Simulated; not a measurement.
Crystal: Te2Mo.

```
CELL_PARAMETERS angstrom
3.51820 0.00000 0.00000
-1.75910 3.04685 0.00000
0.00000 0.00000 13.97360
ATOMIC_POSITIONS crystal
Te 0.66667 0.33333 0.37900
Te 0.33333 0.66667 0.87900
Te 0.66667 0.33333 0.12100
Te 0.33333 0.66667 0.62100
Mo 0.66667 0.33333 0.75000
Mo 0.33333 0.66667 0.25000
```

| Quantity | Value |
| --- | --- |
| Program | unnamed code |
| Task | relaxation of cell and atoms |
| Functional | RPBE |
| Potentials or basis | built-in PAW |
| Cutoff | 420 eV (not typed: the program's choice for these potentials) |
| k mesh | 9 × 9 × 2 |
| Occupations | fermi-dirac, width 0.05 eV |
| Spin | no spin polarisation |

At the start: volume 24.96 Å³/atom.

How do energy, volume and symmetry change on relaxing?

It ends after 19 steps and the volume is 35.75 Å³/atom (+43.2 %); space group P6_3/mmc (No. 194, to 0.05 Å).

Step by step:
```csv
step,energy change (eV),largest force (eV/Å),volume (Å³)
1,0.0000,0.2586,149.79
2,-0.1060,0.4767,171.69
3,-0.2407,0.0051,170.64
4,-0.2691,0.1937,173.42
5,-0.2885,0.0993,179.72
6,-0.2927,0.0038,180.47
7,-0.2929,0.0019,181.71
8,-0.3173,0.0022,181.71
9,-0.3302,0.0012,185.82
10,-0.3451,0.0517,193.40
11,-0.3516,0.0138,201.10
12,-0.3512,0.0300,203.38
13,-0.3515,0.0008,202.58
14,-0.3572,0.0007,202.58
15,-0.3584,0.0006,206.16
16,-0.3586,0.0267,211.57
17,-0.3586,0.0074,213.25
18,-0.3584,0.0016,214.48
19,-0.3601,0.0013,214.48
```

Final structure:
```yaml
crystal:
  lattice:
    - [3.58978, 0.00000, 0.00000]
    - [-1.79489, 3.10884, 0.00000]
    - [0.00000, 0.00000, 19.21876]
  atoms:
    - { symbol: Te, position: [0.66667, 0.33333, 0.34410] }
    - { symbol: Te, position: [0.33333, 0.66667, 0.84410] }
    - { symbol: Te, position: [0.66667, 0.33333, 0.15590] }
    - { symbol: Te, position: [0.33333, 0.66667, 0.65590] }
    - { symbol: Mo, position: [0.66667, 0.33333, 0.75000] }
    - { symbol: Mo, position: [0.33333, 0.66667, 0.25000] }
```

Caveat: the volume moved by over 15 %; the plane-wave basis is chosen anew once the cell has moved, so the energies of steps on either side of that aren't comparable; this functional lacks dispersion, which binds the layers, so the pressure and a relaxed spacing across them are unreliable, and here the layers came unbound; the volume moved by +43 % from the deposited cell, more than functionals usually miss; the PAW data sets come from PBE, with cores solved anew for the run's functional, which leaves a small shift of forces and pressure.

Run time: the RPBE cell relaxation behind this (6 atoms in its input) took 3.9 min of wall time on 2 threads of Intel Xeon at 2.5 GHz (Skylake/Cascade Lake), with a peak memory of 0.63 GiB. The command was `dft run input.yaml --threads 2 --pin off --max-ram 5632MiB --backend cpu --events-out ev --progress --plain --runs-dir out`. The host was shared, and the program was a development build.
